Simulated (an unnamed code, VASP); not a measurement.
## Si53C55 (C_Si2) in two plane-wave programs

Aim: how closely do two programs agree when they are given the same cell, functional and k mesh? The cell is taken from a series of runs on this material, whose earlier steps may have relaxed, scaled, displaced or heated it; both programs get it as it stands.

Main program and level: unnamed code; plane waves, with VASP 6.6.1 beside it; r2SCAN.

### 1. The starting structure

The cell holds 108 atoms: 53 Si and 55 C. Its edges and angles: a = 9.236 Å, b = 9.236 Å, c = 15.108 Å, α = 90.0°, β = 90.0°, γ = 120.0°. It derives from SiC (SiC (P6_3mc)). Nearest the centre at fractional (0.556, 0.444, 0.667): C78 at 0.01 Å, C99 at 1.68 Å, C74 at 1.68 Å, C83 at 1.68 Å, C81 at 1.69 Å, Si25 at 3.02 Å, Si46 at 3.02 Å, Si52 at 3.03 Å.

### 2. VASP: single point, r2SCAN

With cell and atoms fixed, the geometry can't cause a difference; cores, projectors, grids and the points listed under the comparison can.

Lines of VASP's logs that name or quote its potential files are left out.

Input file INCAR:

```
SYSTEM = Si53C55
PREC = Accurate
ENCUT = 580
EDIFF = 1E-06
NELM = 120
ISMEAR = -1
SIGMA = 0.01
LREAL = Auto
ALGO = Normal
METAGGA = R2SCAN
LASPH = .TRUE.
NBANDS = 296
LORBIT = 11
LWAVE = .FALSE.
LCHARG = .FALSE.
ISIF = 2
ISYM = 0
GGA_COMPAT = .FALSE.
EFERMI = MIDGAP
LMIXTAU = .TRUE.
KPAR = 4
```

Input file POSCAR:

```
Si53C55
1.0
    9.2359949282      0.0000000000      0.0000000000
   -4.6179974641      7.9986062370      0.0000000000
    0.0000000000      0.0000000000     15.1078644027
Si C
53 55
Direct
    0.1125672228      0.2207901564      0.8330058501
    0.2213828862      0.1133715580      0.3338186711
    0.2253540373      0.1151007203      0.6657798366
[... 5 atom lines left out ...]
    0.2255121966      0.4427490156      0.6658956620
[... 7 atom lines left out ...]
    0.9986307745      0.6677788712      0.4998209299
[... 1 atom line left out ...]
    0.4485176875      0.2254967503      0.8309310473
[... 1 atom line left out ...]
    0.5574440262      0.1151063792      0.6659617579
[... 1 atom line left out ...]
    0.3316788192      0.0007607668      0.4997743445
[... 1 atom line left out ...]
    0.4481552564      0.5522662446      0.8309036313
    0.5542316624      0.4461417010      0.3336588544
[... 1 atom line left out ...]
    0.3341135011      0.3352846573      0.5031031889
[... 3 atom lines left out ...]
    0.5571873762      0.7743362130      0.6659644684
[... 1 atom line left out ...]
    0.3317945028      0.6676038681      0.4998067130
[... 1 atom line left out ...]
    0.7794880096      0.2207483456      0.8331653334
[... 5 atom lines left out ...]
    0.7746729111      0.5517141756      0.8310372589
[... 1 atom line left out ...]
    0.8846909057      0.4423799084      0.6660674109
[... 1 atom line left out ...]
    0.6641373199      0.3352908102      0.5029475338
[... 1 atom line left out ...]
    0.7794445594      0.8877156938      0.8330337013
[... 1 atom line left out ...]
    0.8844955889      0.7743751072      0.6658826751
[... 1 atom line left out ...]
    0.6640592309      0.6651771419      0.5031849781
[... 3 atom lines left out ...]
    0.1108874190      0.2218981556      0.7078589197
[... 1 atom line left out ...]
    0.2202950983      0.1119358365      0.5413601877
[... 3 atom lines left out ...]
    0.1111115701      0.5551343303      0.7073028545
[... 1 atom line left out ...]
    0.2204480802      0.4456304679      0.5413921039
[... 1 atom line left out ...]
    0.9994031288      0.6642023906      0.8718019834
[... 1 atom line left out ...]
    0.1110593312      0.8887964090      0.7073030990
[... 3 atom lines left out ...]
    0.3360030388      0.0007263328      0.8717937253
[... 1 atom line left out ...]
    0.4567589240      0.2457369120      0.7032497776
[... 1 atom line left out ...]
    0.5539521806      0.1120458758      0.5413956199
[... 1 atom line left out ...]
    0.5561811701      0.4433574890      0.6667360645
    0.3350051984      0.3319453654      0.8738986694
    0.3336982968      0.3361304696      0.3764480491
    0.4558371889      0.5441104125      0.7032747829
[... 1 atom line left out ...]
    0.5539894125      0.4453453600      0.5550619150
[... 1 atom line left out ...]
    0.3358746745      0.6643247708      0.8718774190
[... 1 atom line left out ...]
    0.4447750089      0.8887521271      0.7072666564
[... 1 atom line left out ...]
    0.5540193912      0.7791975327      0.5413727531
[... 3 atom lines left out ...]
    0.7781017146      0.2218127494      0.7079266788
[... 3 atom lines left out ...]
    0.6683647509      0.3317920247      0.8740741934
    0.6644126568      0.3360178231      0.3763570819
    0.7540315489      0.5431507824      0.7032718535
[... 1 atom line left out ...]
    0.8874991979      0.4457115697      0.5414359486
[... 1 atom line left out ...]
    0.6682248626      0.6652826536      0.8739296147
    0.6642469385      0.6666283611      0.3764746225
    0.7780812312      0.8891341198      0.7078367525
[... 1 atom line left out ...]
    0.8876090204      0.7792649499      0.5413770918
    0.7786173813      0.8874349978      0.0412404234
```

Input file KPOINTS:

```
Points of the shifted mesh
8
Reciprocal
 0.2500000000  0.2500000000  0.2500000000 1
 0.2500000000  0.2500000000  0.7500000000 1
 0.2500000000  0.7500000000  0.2500000000 1
 0.2500000000  0.7500000000  0.7500000000 1
 0.7500000000  0.2500000000  0.2500000000 1
 0.7500000000  0.2500000000  0.7500000000 1
 0.7500000000  0.7500000000  0.2500000000 1
 0.7500000000  0.7500000000  0.7500000000 1
```

Potentials, in the order of the species: Si and C (PBE family, release 64).

Run with:

```
> mpirun -np 8 vasp_std
```

Numbers of over 12 decimals in the logs are rounded to 6 here.

The log of the run:

```text
[banner, memory and clock lines left out]
running    8 mpi-ranks, on    1 nodes
[...]
|                                                                             |
|           W    W    AA    RRRRR   N    N  II  N    N   GGGG   !!!           |
|           W    W   A  A   R    R  NN   N  II  NN   N  G    G  !!!           |
|           W    W  A    A  R    R  N N  N  II  N N  N  G       !!!           |
|           W WW W  AAAAAA  RRRRR   N  N N  II  N  N N  G  GGG   !            |
|           WW  WW  A    A  R   R   N   NN  II  N   NN  G    G                |
|           W    W  A    A  R    R  N    N  II  N    N   GGGG   !!!           |
|                                                                             |
|     For optimal performance we recommend to set                             |
|       NCORE = 2 up to number-of-cores-per-socket                            |
|     NCORE specifies how many cores store one orbital (NPAR=cpu/NCORE).      |
|     This setting can greatly improve the performance of VASP for DFT.       |
[...]
|               ----> ADVICE to this user running VASP <----                  |
|                                                                             |
|     You enforced a specific xc type in the INCAR file but a different       |
|     [... a line on the potential file left out ...]
|     I HOPE YOU KNOW WHAT YOU ARE DOING!                                     |
|                                                                             |

 LDA part: xc-table for (None), standard interpolation
 POSCAR, INCAR and KPOINTS ok, starting setup
[...]
entering main loop
       N       E                     dE             d eps       ncg     rms          rms(c)
DAV:   1     0.119664475013E+04    0.11966E+04   -0.21741E+05  4736   0.149E+03
DAV:   2    -0.103456145790E+04   -0.22312E+04   -0.20962E+04  5744   0.253E+02
DAV:   3    -0.119719859108E+04   -0.16264E+03   -0.16076E+03  5840   0.629E+01
DAV:   4    -0.120092625944E+04   -0.37277E+01   -0.37094E+01  5736   0.103E+01
[...]
DAV:  23    -0.104097000479E+04    0.26575E-05   -0.39953E-06  4688   0.417E-03    0.255E-02
DAV:  24    -0.104097000873E+04   -0.39397E-05   -0.41838E-06  4608   0.347E-03    0.175E-02
DAV:  25    -0.104097000841E+04    0.32157E-06   -0.73734E-07  2752   0.172E-03
   1 F= -.10409700E+04 E0= -.10409700E+04  d E =0.000000E+00
```

Parts of OUTCAR (step 2):

```text
  FREE ENERGIE OF THE ION-ELECTRON SYSTEM (eV)
  ---------------------------------------------------
  free  energy   TOTEN  =     -1040.9700084057 eV

  energy  without entropy=    -1040.9700084057  energy(sigma->0) =    -1040.97000841
```

The run ends at a pressure of -2.28 GPa, with forces up to 0.37 eV/Å.

### 3. The unnamed code: single point, r2SCAN

The unnamed code runs on its PAW soft_1 files.

The same cell, functional, mesh and smearing now go to the unnamed code.

Input file input.yaml:

```yaml
crystal:
  checkpoint: "../qp2.relax.run"
  host: checkpoint
basis:
  ecutwfc: 500
  xc_grid: 2
hamiltonian:
  xc: r2scan
  pseudopotentials: { kind: paw, paw: { folder: soft_1 } }
kpoints:
  mp_grid: { grid: [2, 2, 2], shift: [0.5, 0.5, 0.5] }
scf:
  occupations: { method: fermi_dirac, width: 0.01 }
  max_iter: 100
output:
  forces: true
  eigenvalues: true
  charged_corrections: { defect_position: [0.555556, 0.444444, 0.666501] }
checkpoint:
  read: "../qp2.relax.run"
  write: "../qp2.point_neutral.run"
  compress: false
  write_wavefunctions: false
  write_every: 100000
```

Run with:

```
> dft run input.yaml --threads 8 --pin off --max-ram 15073MiB --backend cpu --events-out ev --progress --plain --runs-dir out
```

The log of the run:

```text
checkpoint.read: the saved state was converged at a total charge of 2 e, and this run's is 0 e: a saved density that it takes is scaled to its electron count
crystal.checkpoint: the structure is that of <dir>, a `relax` run, at its step 7: its result, under r2scan at a charge of 2 e; 108 atoms read, 0 with a starting moment; this deck's charge is 0 e; crystal.structure_sha256 for this input is
Engine: dft, aarch64-unknown-linux-gnu
Pseudopotentials: kind: paw
Pseudopotential: Si, paw, valence charge 4, recommended cutoff 500 eV (meta_gga), soft_1/Si.paw
Pseudopotential: C, paw, valence charge 4, recommended cutoff 500 eV (meta_gga), soft_1/C.paw
Functional definition: r2SCAN
  parameter k0 = 0.174
  parameter k1 = 0.065
  parameter a1 = 4.9479
  exchange = r2scan_x(k0 = k0, k1 = k1, a1 = a1)
  correlation = r2scan_c
Crystal: 108 atoms, lattice volume = 1116.095 Å³
Basis set: ecut = 500 eV, 28399 PW (Γ), exchange–correlation on 144×144×240 points (8 copies of the dense FFT grid, shifted against one another)
Bands: 324, of which v1, the nominal top of the filled ones, is band 216 counted from 1 (215 counted from 0)
Symmetry: 1 space group operations
Space group: P1 (ITA 1), of the structure as read, at distance tolerance 1.0e-4 Å
k-points: 4 of 8 (time reversal used)
Non-local potential: Si, projectors of the file, l = 0: 2, l = 1: 2, l = 2: 1
Non-local potential: C, projectors of the file, l = 0: 2, l = 1: 2, l = 2: 1
PAW form: soft (Blöchl's): semilocal exchange-correlation on the pseudo side does not see the compensation charge
PAW frozen core: Si, regenerated for the run's functional (the file was generated under x = pbe(κ = 0.804, μ = 0.219515), c = pbe(β = 0.066725))
PAW frozen core: C, regenerated for the run's functional (the file was generated under x = pbe(κ = 0.804, μ = 0.219515), c = pbe(β = 0.066725))
PAW one-centre angular grid: Si, 302 points (default); XC on 160 Gauss nodes
PAW one-centre angular grid: C, 302 points (default); XC on 219 of its mesh's 2255 points in the sphere
Initial density: read from a saved state, or passed on in memory by an earlier SCF of this step, an earlier step, the calling program or the single point that the run made first
Initial wavefunctions: pseudopotential atomic-orbital guess
Functional: x = r2scan, c = r2scan; τ floored in thin density (d = 2e-4 eV/Å³)
iter 1 solved again at ethr=2.14e-5 eV; its pass at ethr=3.10e-3 eV (dr2=9.25e-2 eV) is discarded
SCF iter   1: F=—  HF=-47740.471165 eV  |F-HF|=—  |Δ(HF+E_count)|=         —  Δρ=3.11e-3  dr2=9.37e-2  dr2_τ=1.02e-2  ethr=2.14e-5  ⟨swp⟩=8.8  Hψ=9557  notcnv=0  defer=1
preconditioner: auto → Resta (q_TF=auto, 2.329 Å⁻¹)  ε∞=4.3  [insulator: Δε(μ)=2.683 eV  Ē_g=12.719 eV  σ=0.010 eV  W_gap=1.00  n_scr=244 (ndim 8)  ℏωp=23.1 eV  f_vac=0.000  D(μ)=0.00/eV (n_scr^D=0)  ε∞_Penn≈4.3]
SCF iter   2: F=—  HF=-47740.479183 eV  |F-HF|=—  |Δ(HF+E_count)|=   8.02e-3  Δρ=1.84e-3  dr2=2.75e-2  dr2_τ=2.98e-4  ethr=2.14e-5  ⟨swp⟩=5.8  Hψ=2056  notcnv=0
SCF iter   3: F=—  HF=-47740.481181 eV  |F-HF|=—  |Δ(HF+E_count)|=   2.00e-3  Δρ=3.28e-4  dr2=1.02e-3  dr2_τ=1.87e-4  ethr=6.37e-6  ⟨swp⟩=5.2  Hψ=2636  notcnv=0
SCF iter   4: F=—  HF=-47740.481342 eV  |F-HF|=—  |Δ(HF+E_count)|=   1.61e-4  Δρ=9.34e-5  dr2=7.25e-5  dr2_τ=7.47e-6  ethr=2.36e-7  ⟨swp⟩=2.0  Hψ=2160  notcnv=0
SCF iter   5: F=—  HF=-47740.480934 eV  |F-HF|=—  |Δ(HF+E_count)|=   4.08e-4  Δρ=2.55e-5  dr2=6.40e-6  dr2_τ=5.58e-7  ethr=1.68e-8  ⟨swp⟩=2.0  Hψ=2160  notcnv=0
SCF iter   6: F=—  HF=-47740.480937 eV  |F-HF|=—  |Δ(HF+E_count)|=   2.94e-6  Δρ=4.95e-6  dr2=2.81e-7  dr2_τ=3.90e-8  ethr=1.48e-9  ⟨swp⟩=2.0  Hψ=2160  notcnv=0
SCF iter   7: F=-47740.480937 eV  HF=-47740.480937 eV  |F-HF|=2.10e-9  |Δ(HF+E_count)|=   3.33e-8  Δρ=1.19e-6  dr2=1.35e-8  dr2_τ=1.92e-9  ethr=2.31e-11  ⟨swp⟩=9.0  Hψ=5509  notcnv=0
SCF 1 converged in 7 iterations: F = -47740.480937 eV  dr2 = 1.35e-8
  greatest PAW one-centre occupation: 0.660 electrons in one spin orbital (limit 2), on the C atom at site 10 (counted from 0), in its partial waves of l = 0
SCF converged after 7 iterations
Free energy (F): -47740.480937 eV
Harris-Foulkes:  -47740.480937 eV  (|F-HF|=2.10e-9)
Internal energy: -47740.480937 eV  (E = F + TS)
E sigma→0 (E₀):  -47740.480937 eV
Fermi energy:    10.628434 eV
--- Per-component energies (eV) ---
  E_band       = 1343.482657
  E_kinetic    = 7237.826876
  E_local      = -5243.573373  (includes V_loc(G=0)·N_el)
  E_nonlocal   = 2372.362456
  E_hartree    = 1774.903493
  E_xc         = -5460.971488
  E_vxc        = -6359.963757  (∫ρ·V_xc dr)
  E_paw        = -33056.209750  (= ΣΔE_a)
  E_vpaw       = -509.543352  (= ΣTr[D̂ρ^β])
  E_aug_tail   = 0.000789  (compensation charges beyond the density's cutoff)
  E_vtau       = 296.568913  (kinetic-family band-sum trace: ∫τ·v_τ [+ j·A + Jᵃ·Aᵃ] dr)
  E_ewald      = -15359.406422
[...]
k-point 2: bands = [... 212 lower, 8.8213, 9.0504, 9.1827, 9.2803, 11.9871, 12.1194, 12.6067, 12.6320, ... 104 higher]
  k-point 3: bands = [... 212 lower, 8.8895, 9.0586, 9.1666, 9.2776, 11.9731, 12.1206, 12.5747, 12.6368, ... 104 higher]
```

Wall time 100 s (8 threads of Arm Neoverse V1, shared host); peak memory 8.1 GiB.

### 4. Side by side

Known differences besides the potentials themselves: VASP keeps PBE cores, the unnamed code makes them for the functional; the cutoff is 500 eV in the unnamed code and 580 eV in VASP (PREC = Accurate, projectors in real space). Total energies have different zeros and are not compared.

Both answers:

```tsv
quantity	unnamed code	VASP	difference
gap on the k mesh (eV)	2.693	2.706	-0.013
```

Forces on 8 of the 108 atoms, those with the largest forces and the largest differences (eV/Å; atoms numbered as in POSCAR):

```tsv
atom	unnamed code x, y, z	VASP x, y, z
Si19	-0.078, 0.087, -0.229	-0.077, 0.090, -0.222
Si42	-0.122, 0.004, -0.258	-0.124, 0.001, -0.251
Si44	-0.191, 0.085, -0.102	-0.187, 0.079, -0.107
C74	0.033, -0.286, 0.138	0.033, -0.314, 0.150
C78	-0.254, 0.167, -0.206	-0.255, 0.169, -0.207
C79	-0.076, 0.019, 0.218	-0.078, 0.019, 0.216
C83	0.167, -0.093, -0.029	0.167, -0.092, -0.058
C99	0.273, 0.096, 0.152	0.297, 0.110, 0.164
```

The forces differ by 4.1 meV/Å r.m.s., which is 5.0 % of the r.m.s. force of 0.082 eV/Å (both taken over all components). A gap on the mesh is an upper bound, since the band edges may lie between its points.

### 5. Outcome

```
r.m.s. force difference (single point, r2SCAN) : 4.1 meV/Å
```

The r.m.s. force difference is 4.1 meV/Å (single point, r2SCAN), within the 12 meV/Å picked in this series as the mark of a large difference. Such differences can come from data sets, numerical settings and the points named under the comparisons, not from the functional's error against experiment.

[Lines on the potential files, build, host, timing and source positions are cut from VASP's logs without a mark.]

[Logs are printed without paths, hosts, clocks, repeated set-up lines and the standing remarks that a program may print on its own settings, such as how far it seeks lower states.]

[Hosts, paths, dates, database ids (printed as entryN), source tags and the programs' standing remarks are cut or masked in the printed files.]

[VASP runs that did not converge can be left out without a line of their own.]
